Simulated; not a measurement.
Na₂SO₄: field gradients at two levels of theory

Cell: a computed structure from the Materials Project (it need not be an observed phase), atoms as given.

```cif
data_structure
_symmetry_space_group_name_H-M 'P 1'
_symmetry_Int_Tables_number 1
_cell_length_a 9.4382
_cell_length_b 6.9327
_cell_length_c 5.1959
_cell_angle_alpha 90.000
_cell_angle_beta 90.000
_cell_angle_gamma 90.000
_cell_volume 339.98
loop_
_atom_site_label
_atom_site_type_symbol
_atom_site_fract_x
_atom_site_fract_y
_atom_site_fract_z
_atom_site_occupancy
Na1 Na 0.50000 0.00000 0.00000 1
Na2 Na 0.00000 0.00000 0.50000 1
Na3 Na 0.50000 0.50000 0.00000 1
Na4 Na 0.00000 0.50000 0.50000 1
Na5 Na 0.14338 0.75000 0.01972 1
Na6 Na 0.35662 0.25000 0.51972 1
Na7 Na 0.85662 0.25000 0.98028 1
Na8 Na 0.64338 0.75000 0.48028 1
S9 S 0.82102 0.75000 0.98747 1
S10 S 0.67898 0.25000 0.48747 1
S11 S 0.17898 0.25000 0.01253 1
S12 S 0.32102 0.75000 0.51253 1
O13 O 0.66406 0.75000 0.96726 1
O14 O 0.83594 0.25000 0.46726 1
O15 O 0.33594 0.25000 0.03274 1
O16 O 0.16406 0.75000 0.53274 1
O17 O 0.86501 0.75000 0.26136 1
O18 O 0.63499 0.25000 0.76136 1
O19 O 0.13499 0.25000 0.73864 1
O20 O 0.36501 0.75000 0.23864 1
O21 O 0.87707 0.92319 0.85959 1
O22 O 0.62293 0.07681 0.35959 1
O23 O 0.12293 0.42319 0.14041 1
O24 O 0.37707 0.57681 0.64041 1
O25 O 0.12293 0.07681 0.14041 1
O26 O 0.37707 0.92319 0.64041 1
O27 O 0.87707 0.57681 0.85959 1
O28 O 0.62293 0.42319 0.35959 1
```

Atoms are numbered from 1 in the order listed; like atoms form one site, named after its first atom.

First run. All values are calculated (DFT, PBE, plane waves and PAW, scalar-relativistic, 420 eV cutoff, Γ-centred 3×3×4 k-points, Fermi–Dirac smearing 0.02 eV), not measured.

```csv
site,atom,V_zz (10²¹ V/m²),η
Na1,1,-0.95,0.98
Na5,5,1.01,0.90
S,9,0.39,0.89
O13,13,12.99,0.13
O17,17,12.99,0.11
O21,21,12.63,0.04
```

Second run. The same atoms and settings, except that the functional is r2SCAN and the cutoff is 500 eV.

Question: Given the first result, estimate the second.

Answer: 

```csv
site,atom,V_zz,η,change of V_zz
Na1,1,0.98,0.99,–
Na5,5,1.09,0.92,+0.08
S,9,0.38,0.90,-0.01
O13,13,13.44,0.13,+0.45
O17,17,13.42,0.10,+0.43
O21,21,13.02,0.04,+0.39
```

The largest change of V_zz along a kept axis is on O13, from 12.99 to 13.44. In per cent, |V_zz| changes by +7 on Na, +3 on O (all sites that start above 0.5, bar those whose gradient vanishes or changes sign or whose main axis turns by over 40°). On Na1 the largest principal value lies along another axis in the second run, so the two V_zz can't be compared directly.

For the first run: At this cell the PBE pressure is 6 GPa, so with PBE the cell would grow if it were relaxed. The entry's cell may itself be off. The largest force is 0.9 eV/Å, so the atoms aren't at the calculated equilibrium and relaxing them would move these values.

Cost: of two timed runs behind this (inputs of 28 atoms), the shorter took 42 s of wall time and the longer 87 s, on one thread of Intel Xeon Platinum 8488C (Sapphire Rapids). Launch command: `dft run input.yaml --threads 1 --pin off --max-ram 2560MiB --backend cpu --events-out ev --progress --plain --runs-dir out`. The hosts were shared, so the times are rough. The program was a development build.
